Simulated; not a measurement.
Al2Pt: the effect of functional

Al2Pt:

```
Pt Al
1.0
     0.00000    2.89468    2.89468
     2.89468    0.00000    2.89468
     2.89468    2.89468    0.00000
Pt Al
1 2
Direct
  0.00000 0.00000 0.00000
  0.75000 0.75000 0.75000
  0.25000 0.25000 0.25000
```

The cell isn't the ideal one: volume scaled by 0.94.

Alike in all runs:

- Program: an electronic-structure code
- Task: single point
- Potentials or basis: all-electron LAPW, scalar-relativistic
- Basis error allowed: 0.002 eV/atom
- k mesh: 8 × 8 × 8
- Occupations: fermi-dirac, width 0.05 eV
- Spin: no spin polarisation

One run gave: pressure 9.6 GPa. Which functional did it use?
A. LDA
B. r2SCAN
C. PBEsol

B.

```tsv
functional	cutoff	pressure (GPa)
LDA	249 eV (chosen from the basis error)	5.2
PBEsol	249 eV (chosen from the basis error)	8.6
r2SCAN	248 eV (chosen from the basis error)	9.6
```

Time and hardware: 3 timed runs behind this (inputs of 3 atoms) took 8.2 to 10 s of wall time each, on 2 threads of Arm Neoverse V1. The hosts were shared, and the program was a development build.
